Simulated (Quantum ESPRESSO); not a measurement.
# SnS2 (Berndtite-2T) (P-3m1) in Quantum ESPRESSO: further runs, part 3 of 3

Quantum ESPRESSO 7.5. Earlier steps stand in the parts before.

### 11 Band structure, r2SCAN

pw.in reads:

```
&CONTROL
  calculation = 'scf'
  prefix = 'pwscf'
  outdir = './tmp'
  pseudo_dir = './pseudo'
  tprnfor = .true.
  tstress = .true.
  disk_io = 'low'
/
&SYSTEM
  ibrav = 0
  celldm(1) = 8
  nat = 3
  ntyp = 2
  ecutwfc = 70
  nbnd = 20
  input_dft = 'r2scan'
  occupations = 'smearing'
  smearing = 'fd'
  degauss = 0.00367493
  nosym = .true.
/
&ELECTRONS
  conv_thr = 1d-08
  electron_maxstep = 120
  mixing_beta = 0.5
/
ATOMIC_SPECIES
Sn   118.7100 Sn_ONCV_PBE-1.2.upf
S     32.0600 S_ONCV_PBE-1.2.upf
CELL_PARAMETERS alat
  0.8595891709391   0.0000000000000   0.0000000000000
 -0.4297945854696   0.7444260588580   0.0000000000000
  0.0000000000000   0.0000000000000   1.3861141124130
ATOMIC_POSITIONS crystal
Sn     0.0000000000    0.0000000000    0.0000000000
S      0.6666666667    0.3333333333    0.7500000000
S      0.3333333333    0.6666666667    0.2500000000
K_POINTS automatic
6 6 4 0 0 0
```

bands.in reads:

```
&CONTROL
  calculation = 'bands'
  prefix = 'pwscf'
  outdir = './tmp'
  pseudo_dir = './pseudo'
  disk_io = 'low'
  verbosity = 'high'
/
&SYSTEM
  ibrav = 0
  celldm(1) = 8
  nat = 3
  ntyp = 2
  ecutwfc = 70
  nbnd = 20
  input_dft = 'r2scan'
  occupations = 'smearing'
  smearing = 'fd'
  degauss = 0.00367493
  nosym = .true.
/
&ELECTRONS
  conv_thr = 1d-08
  electron_maxstep = 120
  mixing_beta = 0.5
  diago_full_acc = .true.
  startingwfc = 'random'
/
ATOMIC_SPECIES
Sn   118.7100 Sn_ONCV_PBE-1.2.upf
S     32.0600 S_ONCV_PBE-1.2.upf
CELL_PARAMETERS alat
  0.8595891709391   0.0000000000000   0.0000000000000
 -0.4297945854696   0.7444260588580   0.0000000000000
  0.0000000000000   0.0000000000000   1.3861141124130
ATOMIC_POSITIONS crystal
Sn     0.0000000000    0.0000000000    0.0000000000
S      0.6666666667    0.3333333333    0.7500000000
S      0.3333333333    0.6666666667    0.2500000000
K_POINTS crystal
60
 0.0000000000  0.0000000000  0.0000000000 1
 0.0714285714  0.0000000000  0.0000000000 1
 0.1428571429  0.0000000000  0.0000000000 1
 0.2142857143  0.0000000000  0.0000000000 1
 0.2857142857  0.0000000000  0.0000000000 1
 0.3571428571  0.0000000000  0.0000000000 1
 0.4285714286  0.0000000000  0.0000000000 1
 0.5000000000  0.0000000000  0.0000000000 1
 0.4583333333  0.0833333333  0.0000000000 1
 0.4166666667  0.1666666667  0.0000000000 1
 0.3750000000  0.2500000000  0.0000000000 1
 0.3333333333  0.3333333333  0.0000000000 1
 0.2962962963  0.2962962963  0.0000000000 1
 0.2592592593  0.2592592593  0.0000000000 1
 0.2222222222  0.2222222222  0.0000000000 1
 0.1851851852  0.1851851852  0.0000000000 1
 0.1481481481  0.1481481481  0.0000000000 1
 0.1111111111  0.1111111111  0.0000000000 1
 0.0740740741  0.0740740741  0.0000000000 1
 0.0370370370  0.0370370370  0.0000000000 1
 0.0000000000  0.0000000000  0.0000000000 1
 0.0000000000  0.0000000000  0.1250000000 1
 0.0000000000  0.0000000000  0.2500000000 1
 0.0000000000  0.0000000000  0.3750000000 1
 0.0000000000  0.0000000000  0.5000000000 1
 0.0625000000  0.0000000000  0.5000000000 1
 0.1250000000  0.0000000000  0.5000000000 1
 0.1875000000  0.0000000000  0.5000000000 1
 0.2500000000  0.0000000000  0.5000000000 1
 0.3125000000  0.0000000000  0.5000000000 1
 0.3750000000  0.0000000000  0.5000000000 1
 0.4375000000  0.0000000000  0.5000000000 1
 0.5000000000  0.0000000000  0.5000000000 1
 0.4666666667  0.0666666667  0.5000000000 1
 0.4333333333  0.1333333333  0.5000000000 1
 0.4000000000  0.2000000000  0.5000000000 1
 0.3666666667  0.2666666667  0.5000000000 1
 0.3333333333  0.3333333333  0.5000000000 1
 0.3030303030  0.3030303030  0.5000000000 1
 0.2727272727  0.2727272727  0.5000000000 1
 0.2424242424  0.2424242424  0.5000000000 1
 0.2121212121  0.2121212121  0.5000000000 1
 0.1818181818  0.1818181818  0.5000000000 1
 0.1515151515  0.1515151515  0.5000000000 1
 0.1212121212  0.1212121212  0.5000000000 1
 0.0909090909  0.0909090909  0.5000000000 1
 0.0606060606  0.0606060606  0.5000000000 1
 0.0303030303  0.0303030303  0.5000000000 1
 0.0000000000  0.0000000000  0.5000000000 1
 0.5000000000  0.0000000000  0.5000000000 1
 0.5000000000  0.0000000000  0.4000000000 1
 0.5000000000  0.0000000000  0.3000000000 1
 0.5000000000  0.0000000000  0.2000000000 1
 0.5000000000  0.0000000000  0.1000000000 1
 0.5000000000  0.0000000000  0.0000000000 1
 0.3333333333  0.3333333333  0.0000000000 1
 0.3333333333  0.3333333333  0.1250000000 1
 0.3333333333  0.3333333333  0.2500000000 1
 0.3333333333  0.3333333333  0.3750000000 1
 0.3333333333  0.3333333333  0.5000000000 1
```

Potentials or basis: SG15 PBE 1.2.

Launch:

```bash
$ OMP_NUM_THREADS=1 pw.x -in pw.in > pw.out
$ OMP_NUM_THREADS=1 pw.x -in bands.in > bands.out
```

pw.out:

```text
This program is part of the open-source Quantum ESPRESSO suite
     for quantum simulation of materials; please cite
         "P. Giannozzi et al., J. Phys.:Condens. Matter 21 395502 (2009);
         "P. Giannozzi et al., J. Phys.:Condens. Matter 29 465901 (2017);
         "P. Giannozzi et al., J. Chem. Phys. 152 154105 (2020);
     in publications or presentations arising from this work. More details at

     IMPORTANT: XC functional enforced from input :
     Exchange-correlation= R2SCAN
                           (   0   0   0   0   0 497 498)
     Any further DFT definition will be discarded
     Please, verify this is what you really want

     G-vector sticks info
     --------------------
     sticks:   dense  smooth     PW     G-vecs:    dense   smooth      PW
     Sum         913     913    283                35915    35915    6279

     Using Slab Decomposition

     bravais-lattice index     =            0
     lattice parameter (alat)  =       8.0000  a.u.
     unit-cell volume          =     454.1313 (a.u.)^3
     number of atoms/cell      =            3
     number of atomic types    =            2
     number of electrons       =        26.00
     number of Kohn-Sham states=           20
     kinetic-energy cutoff     =      70.0000  Ry
     charge density cutoff     =     280.0000  Ry
     scf convergence threshold =      1.0E-08
     mixing beta               =       0.5000
     number of iterations used =            8  plain     mixing
     Exchange-correlation= R2SCAN
                           (   0   0   0   0   0 497 498)

     celldm(1)=   8.000000  celldm(2)=   0.000000  celldm(3)=   0.000000
     celldm(4)=   0.000000  celldm(5)=   0.000000  celldm(6)=   0.000000

     crystal axes: (cart. coord. in units of alat)
               a(1) = (   0.859589   0.000000   0.000000 )
               a(2) = (  -0.429795   0.744426   0.000000 )
               a(3) = (   0.000000   0.000000   1.386114 )

     reciprocal axes: (cart. coord. in units 2 pi/alat)
               b(1) = (  1.163346  0.671658 -0.000000 )
               b(2) = (  0.000000  1.343317  0.000000 )
               b(3) = (  0.000000 -0.000000  0.721441 )

     PseudoPot. # 1 for Sn read from file:
     Sn_ONCV_PBE-1.2.upf
     Pseudo is Norm-conserving, Zval = 14.0
     Generated using ONCVPSP code by D. R. Hamann
     Using radial grid of  602 points,  6 beta functions with:
                l(1) =   0
                l(2) =   0
                l(3) =   1
                l(4) =   1
                l(5) =   2
                l(6) =   2

     PseudoPot. # 2 for S  read from file:
     S_ONCV_PBE-1.2.upf
     Pseudo is Norm-conserving, Zval =  6.0
     Generated using ONCVPSP code by D. R. Hamann
     Using radial grid of  602 points,  4 beta functions with:
                l(1) =   0
                l(2) =   0
                l(3) =   1
                l(4) =   1

     atomic species   valence    mass     pseudopotential
     Sn               14.00   118.71000     Sn( 1.00)
     S                 6.00    32.06000     S ( 1.00)

     No symmetry found

   Cartesian axes

     site n.     atom                  positions (alat units)
         1        Sn     tau(   1) = (   0.0000000   0.0000000   0.0000000  )
         2        S      tau(   2) = (   0.4297946   0.2481420   1.0395856  )
         3        S      tau(   3) = (  -0.0000000   0.4962840   0.3465285  )

     number of k points=    76  Fermi-Dirac smearing, width (Ry)=  0.0037
                       cart. coord. in units 2pi/alat
        k(    1) = (   0.0000000   0.0000000   0.0000000), wk =   0.0138889
        k(    2) = (   0.0000000   0.0000000   0.1803603), wk =   0.0277778
        k(    3) = (   0.0000000   0.0000000  -0.3607207), wk =   0.0138889
        k(    4) = (   0.0000000   0.2238861   0.0000000), wk =   0.0277778
        k(    5) = (   0.0000000   0.2238861   0.1803603), wk =   0.0277778
        k(    6) = (   0.0000000   0.2238861  -0.3607207), wk =   0.0277778
[... 68 lines left out ...]
        k(   75) = (  -0.5816732  -1.0074876   0.1803603), wk =   0.0277778
        k(   76) = (  -0.5816732  -1.0074876  -0.3607207), wk =   0.0138889

     Dense  grid:    35915 G-vectors     FFT dimensions: (  40,  40,  60)

     WARNING: libxc functional with ID  497 depends
      on external parameters: check the user_guide of
      QE if you need to modify them or to check their
      default values.

     WARNING: libxc functional with ID  498 depends
      on external parameters: check the user_guide of
      QE if you need to modify them or to check their
      default values.

     Initial potential from superposition of free atoms

     starting charge      25.8927, renormalised to      26.0000
     Starting wfcs are random

     Self-consistent Calculation

     iteration #  1     ecut=    70.00 Ry     beta= 0.50
     Davidson diagonalization with overlap
     ethr =  1.00E-02,  avg # of iterations =  9.5

     total energy              =    -160.74042840 Ry
     estimated scf accuracy    <      14.53920030 Ry

     iteration #  2     ecut=    70.00 Ry     beta= 0.50
     Davidson diagonalization with overlap
     ethr =  1.00E-02,  avg # of iterations =  1.0
[... 50 lines left out ...]
     total energy              =    -160.92894766 Ry
     estimated scf accuracy    <       0.00000004 Ry

     iteration # 10     ecut=    70.00 Ry     beta= 0.50
     Davidson diagonalization with overlap
     ethr =  1.58E-10,  avg # of iterations =  2.0

     End of self-consistent calculation

          k = 0.0000 0.0000 0.0000 (  4475 PWs)   bands (ev):

   -13.7067 -13.7067 -13.6235 -13.6021 -13.6021  -7.3879  -5.2503   1.2588
     6.4638   6.4638   6.8074   6.8074   7.1542   9.2203  11.2500  12.9290
    12.9290  16.8971  17.5085  17.5086

          k = 0.0000 0.0000 0.1804 (  4458 PWs)   bands (ev):

   -13.7067 -13.7066 -13.6233 -13.6022 -13.6022  -7.3055  -5.4367   1.7398
     6.1187   6.4109   6.4109   6.8871   6.8871   9.9239  11.2878  12.7908
    12.7908  16.8765  17.1571  17.1572
[... 367 lines left out ...]
          k =-0.5817-0.3358 0.1804 (  4504 PWs)   bands (ev):

   -13.8205 -13.6649 -13.6462 -13.5653 -13.5564  -5.3503  -4.6947  -0.1425
     2.3708   4.5572   4.7182   6.4405   6.6990   8.6934  12.1941  13.9209
    14.0844  14.2820  18.0405  19.7013

          k =-0.5817-0.3358-0.3607 (  4496 PWs)   bands (ev):

   -13.8208 -13.6649 -13.6463 -13.5653 -13.5563  -5.2943  -4.7358  -0.2223
     2.1548   4.6477   5.2805   6.4232   6.5128   8.7128  12.3142  13.1297
    14.2327  14.5332  18.5205  19.5802

          k =-0.5817-0.1119 0.0000 (  4494 PWs)   bands (ev):

   -13.7914 -13.6901 -13.6310 -13.5842 -13.5583  -5.4876  -4.5479   0.0081
     2.9375   3.8427   4.5238   5.8164   6.3891   9.4256  13.5014  13.7665
    14.5291  15.1016  16.8676  18.4909

          k =-0.5817-0.1119 0.1804 (  4486 PWs)   bands (ev):

   -13.7916 -13.6901 -13.6311 -13.5842 -13.5582  -5.4324  -4.6006  -0.0431
     2.8560   3.6404   4.7959   5.7858   6.7309   9.4849  13.2118  13.7376
    14.7290  14.8724  16.9322  18.4878

          k =-0.5817-0.1119-0.3607 (  4500 PWs)   bands (ev):

   -13.7918 -13.6902 -13.6311 -13.5842 -13.5581  -5.3702  -4.6649  -0.0230
     2.5561   3.7184   4.5851   6.5282   6.7018   9.6892  12.8724  13.6610
    13.9802  15.2397  16.9929  18.2511

          k =-0.5817-0.1119-0.1804 (  4486 PWs)   bands (ev):

   -13.7916 -13.6901 -13.6311 -13.5842 -13.5582  -5.4343  -4.6030   0.0280
     2.6033   3.9304   4.4701   6.0237   6.7455   9.6543  12.9655  14.0164
    14.1593  14.6449  17.3036  18.8850

          k =-0.5817 0.1119 0.0000 (  4494 PWs)   bands (ev):

   -13.7913 -13.6901 -13.6310 -13.5842 -13.5583  -5.4876  -4.5479   0.0081
     2.9375   3.8427   4.5238   5.8164   6.3891   9.4256  13.5014  13.7665
    14.5291  15.1016  16.8676  18.4909

          k =-0.5817 0.1119 0.1804 (  4486 PWs)   bands (ev):

   -13.7916 -13.6901 -13.6311 -13.5842 -13.5582  -5.4343  -4.6030   0.0280
     2.6033   3.9304   4.4701   6.0237   6.7455   9.6543  12.9655  14.0164
    14.1593  14.6449  17.3036  18.8850

          k =-0.5817 0.1119-0.3607 (  4500 PWs)   bands (ev):

   -13.7918 -13.6902 -13.6311 -13.5842 -13.5581  -5.3702  -4.6649  -0.0230
     2.5561   3.7184   4.5851   6.5282   6.7018   9.6892  12.8724  13.6610
    13.9802  15.2397  16.9929  18.2511

          k =-0.5817 0.1119-0.1804 (  4486 PWs)   bands (ev):

   -13.7916 -13.6901 -13.6311 -13.5842 -13.5582  -5.4324  -4.6006  -0.0431
     2.8560   3.6404   4.7959   5.7858   6.7309   9.4849  13.2118  13.7376
    14.7290  14.8724  16.9322  18.4875

          k =-0.5817-1.0075 0.0000 (  4498 PWs)   bands (ev):

   -13.8202 -13.6648 -13.6461 -13.5653 -13.5566  -5.3991  -4.6612  -0.0539
     2.6232   4.3146   4.4783   6.1135   6.8800   8.9612  12.0842  13.6771
    13.6904  15.3059  18.2965  19.0520

          k =-0.5817-1.0075 0.1804 (  4504 PWs)   bands (ev):

   -13.8205 -13.6649 -13.6462 -13.5653 -13.5564  -5.3503  -4.6947  -0.1425
     2.3708   4.5572   4.7182   6.4405   6.6990   8.6934  12.1941  13.9209
    14.0844  14.2820  18.0405  19.7013

          k =-0.5817-1.0075-0.3607 (  4496 PWs)   bands (ev):

   -13.8208 -13.6649 -13.6463 -13.5653 -13.5563  -5.2943  -4.7358  -0.2223
     2.1548   4.6476   5.2805   6.4232   6.5128   8.7128  12.3142  13.1297
    14.2327  14.5332  18.5205  19.5803

     the Fermi energy is     7.9179 ev

!    total energy              =    -160.92894767 Ry
     estimated scf accuracy    <          1.2E-09 Ry
     smearing contrib. (-TS)   =      -0.00000000 Ry
     internal energy E=F+TS    =    -160.92894767 Ry

     The total energy is F=E-TS. E is the sum of the following terms:
     one-electron contribution =     -64.31024421 Ry
     hartree contribution      =      44.08515367 Ry
     xc contribution           =     -23.13116975 Ry
     ewald contribution        =    -117.57268739 Ry

     convergence has been achieved in  10 iterations

     Forces acting on atoms (cartesian axes, Ry/au):

     atom    1 type  1   force =     0.00000106    0.00000015   -0.00002759
     atom    2 type  2   force =    -0.00000057   -0.00000034   -0.00054471
     atom    3 type  2   force =    -0.00000049    0.00000019    0.00057230

     Total force =     0.000791     Total SCF correction =     0.000074

     Computing stress (Cartesian axis) and pressure

          total   stress  (Ry/bohr**3)                   (kbar)     P=       19.52
   0.00014187  -0.00000000   0.00000000           20.87       -0.00        0.00
  -0.00000000   0.00014187   0.00000000           -0.00       20.87        0.00
   0.00000000   0.00000000   0.00011431            0.00        0.00       16.81

=------------------------------------------------------------------------------=
   JOB DONE.
=------------------------------------------------------------------------------=
```

Wall time 10 min (1 thread of Arm Neoverse V1, shared host); peak memory 0.18 GiB.

What came out:

```yaml
Free_energy: -2189.5499 eV
Pressure: 2.0 GPa
Largest_force: 0.015 eV/Å
Band_gap_on_the_k_mesh: 1.54 eV, indirect (least direct gap 1.99 eV)
Band_gap_along_the_path: 1.48 eV, indirect (least direct gap 2.00 eV)
```

Forces in eV/Å, atoms in the order of the input:
```
Sn   0.000  0.000 -0.001
S    0.000  0.000 -0.014
S    0.000  0.000  0.015
```

Stress tensor (GPa, compression positive):
```
2.09 0.00 0.00
0.00 2.09 0.00
0.00 0.00 1.68
```

Levels at the corners of the path, in eV from the valence-band top:
```tsv
point	band 9	band 10	band 11	band 12	band 13	band 14	band 15	band 16	band 17	band 18
Γ	-0.72	-0.72	-0.37	-0.37	-0.02	2.04	4.07	5.75	5.75	9.72
M	-4.56	-2.86	-2.70	-1.07	-0.30	1.78	4.91	6.50	6.51	8.13
K	-3.69	-3.69	-3.38	-1.46	-1.46	2.07	7.49	7.49	8.21	8.46
Γ	-0.72	-0.72	-0.37	-0.37	-0.02	2.04	4.07	5.75	5.75	9.72
A	-2.02	-0.81	-0.81	-0.23	-0.23	3.22	4.14	5.48	5.48	9.45
L	-5.02	-2.53	-1.90	-0.76	-0.67	1.53	5.14	5.95	7.05	7.35
H	-4.23	-4.23	-3.76	-0.36	-0.36	3.11	5.82	5.82	7.49	9.21
A	-2.02	-0.81	-0.81	-0.23	-0.23	3.22	4.14	5.48	5.48	9.45
L	-5.02	-2.53	-1.90	-0.76	-0.67	1.53	5.14	5.95	7.05	7.35
M	-4.56	-2.86	-2.70	-1.07	-0.30	1.78	4.91	6.50	6.51	8.13
K	-3.69	-3.69	-3.38	-1.46	-1.46	2.07	7.49	7.49	8.21	8.46
H	-4.23	-4.23	-3.76	-0.36	-0.36	3.11	5.82	5.82	7.49	9.21
```

Caveat: the potentials were made for another functional, which shifts forces and pressure; spin-orbit coupling is left out, which moves the levels of the heavy elements.

### 12 The runs side by side

| task | level | potentials or basis | k mesh | cutoff (eV) | SCF threshold | symmetry | gap on the mesh (eV) | pressure (GPa) | largest force (eV/Å) |
| --- | --- | --- | --- | --- | --- | --- | --- | --- | --- |
| band structure | PBEsol | PseudoDojo 0.4.1 SR PBEsol standard | 8 × 8 × 5 | 980 | 6e-10 Ry | - | 1.35 | 1.4 | 0.14 |
| equation of state | PBEsol | PseudoDojo 0.4.1 SR PBEsol standard | 8 × 8 × 5 | 980 | 6e-10 Ry | - | - | - | - |
| band structure | r2SCAN | SG15 PBE 1.2 | 6 × 6 × 4 | 952 | 1e-08 Ry | off | 1.54 | 2.0 | 0.01 |

Alike in all rows: no spin polarisation; cell as given; smearing fermi-dirac 0.05 eV.

Caveats: spin-orbit coupling is left out, which moves the levels of the heavy elements (some runs); this functional lacks dispersion, which binds the layers, so the pressure and a relaxed spacing across them are unreliable (some runs); the potentials were made for another functional, which shifts forces and pressure (some runs).

Total energies depend on the potentials used, so only differences within one code and one set of settings carry meaning.
